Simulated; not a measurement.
Debugging a relaxation of the ions of Al, space group P6_3/mmc (the Python package of the program (0.2.0)).

The cells in order, each with its output:

```python
from pathlib import Path

import dft
from ase import Atoms
from ase.io import write
from ase.neighborlist import neighbor_list
import numpy as np
```

```python
atoms = Atoms(
    ["Al", "Al"],
    scaled_positions=[
        [2 / 3, 1 / 3, 0.75],
        [1 / 3, 2 / 3, 0.25],
    ],
    cell=[
        [2.812455, 0.0, 0.0],
        [-1.406228, 2.435658, 0.0],
        [0.0, 0.0, 4.86685],
    ],
    pbc=True,
)
atoms.rattle(stdev=0.05, seed=84)
system = dft.Crystal.from_ase(atoms)
```

```python
calc = (
    system.calculation()
    .pseudopotentials("paw")
    .basis(470)
    .functional("lda")
    .kpoints(mesh=(7, 7, 4), center="gamma")
    .occupations("Fermi-Dirac", width=100 * dft.meV)
    .relax(force_tolerance=5.0, max_steps=30)
    .stress()
    .density()
    .electron_localization_function()
    .output_files(volumetric_format="npy")
)
steps = []
```

```python
def collect(event):
    if event["event"] == "relax_step":
        steps.append(event["data"])
```

```python
outcome = calc.session().plan().execute(on_event=collect)
summary = outcome.report
```

    DeckWarning: output.stress: scf.convergence.dr2_threshold = 1e-7 eV (the SCF's general default) is looser than the 2e-10 eV advised for a printed stress (1e-10 eV for each atom of the cell: 2). What an SCF threshold leaves in a stress goes as its square root, [...]

```python
sorted(key for key in summary if key.endswith("_ev"))
```

    ['eigenvalues_ev', 'energy_sigma0_ev', 'entropy_ts_ev', 'fermi_energy_ev', 'free_energy_ev',
     'gap_by_band_count_ev', 'harris_foulkes_ev', 'internal_energy_ev', 'lagrangian_above_aufbau_ev',
     'lagrangian_ev', 'lagrangian_sigma0_ev', 'loop_eigenvalues_ev', 'loop_fermi_energy_ev',
     'occupations_fermi_energy_ev', 'residual_norms_ev']

```python
for s in steps:
    flag = "" if s["accepted"] else "  (rejected)"
    print("step %2d  E = %.5f eV  largest force component = %.4f eV/A%s" % (s["step"], s["lagrangian_ev"], s["allowed_force_max_ev_ang"], flag))

first, last = steps[0], steps[-1]
symbols = [site.symbol for site in outcome.lattice.sites]
print(f"energy gained {first['lagrangian_ev'] - last['lagrangian_ev']:.4f} eV in {len(steps) - 1} steps")
```

    step  1  E = -1025.66862 eV  largest force component = 0.1415 eV/A
    step  2  E = -1025.66862 eV  largest force component = 0.1407 eV/A
    energy gained 0.0000 eV in 1 steps

```python
moved = np.linalg.norm(np.array(last["positions_ang"]) - np.array(first["positions_ang"]), axis=1)
print("displacement by atom (A):", " ".join(f"{s}:{d:.3f}" for s, d in zip(symbols, moved)))
```

    displacement by atom (A): Al:0.000 Al:0.000

```python
final = Atoms(symbols, positions=last["positions_ang"], cell=outcome.lattice.cell_ang, pbc=True)
i, j, d = neighbor_list("ijd", final, 4.5)
print("neighbours within 1.1 times the shortest distance of each atom (A)")
for atom in range(len(final)):
    near = [m for m in np.argsort(d) if i[m] == atom]
    shell = [m for m in near if d[m] < 1.1 * d[near[0]]]
    print(f"{symbols[atom]}{atom} ({len(shell)}):", ", ".join(f"{symbols[j[m]]} {d[m]:.3f}" for m in shell))
```

    neighbours within 1.1 times the shortest distance of each atom (A)
    Al0 (12): Al 2.812, Al 2.812, Al 2.812, Al 2.812, Al 2.812, Al 2.812, Al 2.838, Al 2.871, Al 2.896, Al 2.955, Al 2.987, Al 3.011
    Al1 (12): Al 2.812, Al 2.812, Al 2.812, Al 2.812, Al 2.812, Al 2.812, Al 2.838, Al 2.871, Al 2.896, Al 2.955, Al 2.987, Al 3.011

```python
relaxed = Atoms(symbols, positions=[site.position_ang for site in outcome.lattice.sites], cell=outcome.lattice.cell_ang, pbc=True)
write("relaxed.extxyz", relaxed, format="extxyz")
```

```python
print(f"free energy      {summary['free_energy_ev']:.5f} eV")
print(f"per atom         {summary['free_energy_ev'] / len(outcome.lattice.sites):.5f} eV")
print(f"SCF iterations   {summary['n_iterations']}  (converged: {summary['converged']})")
```

    free energy      -1025.66862 eV
    per atom         -512.83431 eV
    SCF iterations   2  (converged: True)

```python
principal = np.linalg.eigvalsh(np.array(summary["stress_gpa"]))
mises = np.sqrt(0.5 * sum((principal[i] - principal[i - 1]) ** 2 for i in range(3)))
print("principal stresses (GPa, compression positive):", np.round(principal, 3))
print(f"mean {principal.mean():.3f} GPa, von Mises {mises:.3f} GPa, PV = {principal.mean() * summary['setup']['cell_volume_ang3'] / 160.21766:.4f} eV")

folder = Path(outcome.write_results("elf"))
elf = np.load(folder / "elf.npy")
peak = np.unravel_index(elf.argmax(), elf.shape)
print(f"largest ELF {elf.max():.3f} at grid fractions", np.round(np.array(peak) / elf.shape, 3))
for level in (0.2, 0.5, 0.7, 0.8, 0.9):
    print(f"share of the cell with ELF over {level}: {np.mean(elf > level):.3f}")
```

    principal stresses (GPa, compression positive): [-6.549 -0.811 -0.787]
    mean -2.716 GPa, von Mises 5.750 GPa, PV = -0.5651 eV
    largest ELF 0.661 at grid fractions [0.65 0.7  0.75]
    share of the cell with ELF over 0.2: 0.935
    share of the cell with ELF over 0.5: 0.614
    share of the cell with ELF over 0.7: 0.000
    share of the cell with ELF over 0.8: 0.000
    share of the cell with ELF over 0.9: 0.000

No error stopped it. What is wrong with the input all the same?

The fault: force tolerance far too loose. The change:

```diff
--- before
+++ after
@@
     .occupations("Fermi-Dirac", width=100 * dft.meV)
-    .relax(force_tolerance=5.0, max_steps=30)
+    .relax(force_tolerance=0.01, max_steps=30)
     .stress()
```

Notebook, run cell by cell (the value of a cell's last expression is shown):

(earlier cells as before)

```python
calc = (
    system.calculation()
    .pseudopotentials("paw")
    .basis(470)
    .functional("lda")
    .kpoints(mesh=(7, 7, 4), center="gamma")
    .occupations("Fermi-Dirac", width=100 * dft.meV)
    .relax(force_tolerance=0.01, max_steps=30)
    .stress()
    .density()
    .electron_localization_function()
    .output_files(volumetric_format="npy")
)
steps = []
```

```python
def collect(event):
    if event["event"] == "relax_step":
        steps.append(event["data"])
```

```python
outcome = calc.session().plan().execute(on_event=collect)
summary = outcome.report
```

    DeckWarning: output.stress: scf.convergence.dr2_threshold = 1e-7 eV (the SCF's general default) is looser than the 2e-10 eV advised for a printed stress (1e-10 eV for each atom of the cell: 2). What an SCF threshold leaves in a stress goes as its square root, [...]

```python
sorted(key for key in summary if key.endswith("_ev"))
```

    ['eigenvalues_ev', 'energy_sigma0_ev', 'entropy_ts_ev', 'fermi_energy_ev', 'free_energy_ev',
     'gap_by_band_count_ev', 'harris_foulkes_ev', 'internal_energy_ev', 'lagrangian_above_aufbau_ev',
     'lagrangian_ev', 'lagrangian_sigma0_ev', 'loop_eigenvalues_ev', 'loop_fermi_energy_ev',
     'occupations_fermi_energy_ev', 'residual_norms_ev']

```python
for s in steps:
    flag = "" if s["accepted"] else "  (rejected)"
    print("step %2d  E = %.5f eV  largest force component = %.4f eV/A%s" % (s["step"], s["lagrangian_ev"], s["allowed_force_max_ev_ang"], flag))

first, last = steps[0], steps[-1]
symbols = [site.symbol for site in outcome.lattice.sites]
print(f"energy gained {first['lagrangian_ev'] - last['lagrangian_ev']:.4f} eV in {len(steps) - 1} steps")
```

    step  1  E = -1025.66862 eV  largest force component = 0.1415 eV/A
    step  2  E = -1025.67413 eV  largest force component = 0.0382 eV/A
    step  3  E = -1025.67463 eV  largest force component = 0.0019 eV/A
    energy gained 0.0060 eV in 2 steps

```python
moved = np.linalg.norm(np.array(last["positions_ang"]) - np.array(first["positions_ang"]), axis=1)
print("displacement by atom (A):", " ".join(f"{s}:{d:.3f}" for s, d in zip(symbols, moved)))
```

    displacement by atom (A): Al:0.045 Al:0.045

```python
final = Atoms(symbols, positions=last["positions_ang"], cell=outcome.lattice.cell_ang, pbc=True)
i, j, d = neighbor_list("ijd", final, 4.5)
print("neighbours within 1.1 times the shortest distance of each atom (A)")
for atom in range(len(final)):
    near = [m for m in np.argsort(d) if i[m] == atom]
    shell = [m for m in near if d[m] < 1.1 * d[near[0]]]
    print(f"{symbols[atom]}{atom} ({len(shell)}):", ", ".join(f"{symbols[j[m]]} {d[m]:.3f}" for m in shell))
```

    neighbours within 1.1 times the shortest distance of each atom (A)
    Al0 (12): Al 2.812, Al 2.812, Al 2.812, Al 2.812, Al 2.812, Al 2.812, Al 2.924, Al 2.925, Al 2.925, Al 2.926, Al 2.926, Al 2.927
    Al1 (12): Al 2.812, Al 2.812, Al 2.812, Al 2.812, Al 2.812, Al 2.812, Al 2.924, Al 2.925, Al 2.925, Al 2.926, Al 2.926, Al 2.927

```python
relaxed = Atoms(symbols, positions=[site.position_ang for site in outcome.lattice.sites], cell=outcome.lattice.cell_ang, pbc=True)
write("relaxed.extxyz", relaxed, format="extxyz")
```

```python
print(f"free energy      {summary['free_energy_ev']:.5f} eV")
print(f"per atom         {summary['free_energy_ev'] / len(outcome.lattice.sites):.5f} eV")
print(f"SCF iterations   {summary['n_iterations']}  (converged: {summary['converged']})")
```

    free energy      -1025.67463 eV
    per atom         -512.83731 eV
    SCF iterations   5  (converged: True)

```python
principal = np.linalg.eigvalsh(np.array(summary["stress_gpa"]))
mises = np.sqrt(0.5 * sum((principal[i] - principal[i - 1]) ** 2 for i in range(3)))
print("principal stresses (GPa, compression positive):", np.round(principal, 3))
print(f"mean {principal.mean():.3f} GPa, von Mises {mises:.3f} GPa, PV = {principal.mean() * summary['setup']['cell_volume_ang3'] / 160.21766:.4f} eV")

folder = Path(outcome.write_results("elf"))
elf = np.load(folder / "elf.npy")
peak = np.unravel_index(elf.argmax(), elf.shape)
print(f"largest ELF {elf.max():.3f} at grid fractions", np.round(np.array(peak) / elf.shape, 3))
for level in (0.2, 0.5, 0.7, 0.8, 0.9):
    print(f"share of the cell with ELF over {level}: {np.mean(elf > level):.3f}")
```

    principal stresses (GPa, compression positive): [-6.801 -1.025 -1.025]
    mean -2.950 GPa, von Mises 5.775 GPa, PV = -0.6139 eV
    largest ELF 0.661 at grid fractions [0.7  0.65 0.25]
    share of the cell with ELF over 0.2: 0.935
    share of the cell with ELF over 0.5: 0.630
    share of the cell with ELF over 0.7: 0.000
    share of the cell with ELF over 0.8: 0.000
    share of the cell with ELF over 0.9: 0.000

File `relaxed.extxyz` afterwards:
```text
2
Lattice="2.812455 0.0 0.0 -1.406228 2.435658 0.0 0.0 0.0 4.86685" Properties=species:S:1:pos:R:3 pbc="T T T"
Al       1.37005752       0.78684600       3.64890388
Al      -0.03689354       1.59865747       1.21445065
```

Absolute energies stand on the zero of these potentials, so only differences at equal settings mean something. The mesh is modest for a metal, so energies can be off by several to tens of meV an atom and pressures by half a GPa or more; differences at equal mesh fare better. Energies along a relaxation are free energies. A last row that repeats the one before re-solves the same geometry more tightly. A gap by band count of zero or less means overlapping bands, a metal. Grid values close to the nuclei reflect the PAW or pseudopotential construction, not the all-electron fields. This isn't the structure that Al takes at ambient conditions. Levels are Kohn-Sham eigenvalues on this mesh. Warnings are shown shortened and without file and line. Hardware and time: 5.8 s on 1 thread of Arm Neoverse V1, with other jobs on the host, peak memory 0.43 GiB.
